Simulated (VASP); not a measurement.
TiP, 4 atoms in the cell. The typed cell holds 4 atoms: a = 4.234 Å, b = 4.234 Å, c = 4.871 Å, α = 90.00°, β = 90.00°, γ = 120.00°. The cell comes from a database or a generator and needn't be the stable form of this composition. The cell isn't the ideal one: atoms moved at random, drawn with an rms of 0.05 Å.

| Property | Result |
| --- | --- |
| Program | VASP 6.6.1 |
| Task | single point |
| Functional | PBE |
| Potentials or basis | VASP PAW PBE potentials, release 64 (Ti_sv, P) |
| Cutoff | 520 eV |
| k mesh | 7 × 7 × 6 |
| Occupations | fermi-dirac, width 0.05 eV |
| Spin | no spin polarisation |
| Further INCAR settings | ALGO = Normal; EDIFF = 1e-07; NBANDS = 25 |

Potentials or basis: VASP PAW PBE potentials, release 64 (Ti_sv, P).

Run with:

```sh
$ cat potpaw_PBE.64/Ti_sv/POTCAR potpaw_PBE.64/P/POTCAR > POTCAR
$ mpirun -np 1 vasp_std > vasp.out
```

Hardware: 1 thread of AMD EPYC 9R45 96-Core Processor (Zen 5), on a shared host.

Problem. Estimate the wall time of this run.

Solution. It took 2.2 min on 1 thread of AMD EPYC 9R45 96-Core Processor (Zen 5) (shared host), peak memory 0.32 GiB. Counts: scf iterations 17, k points 148.
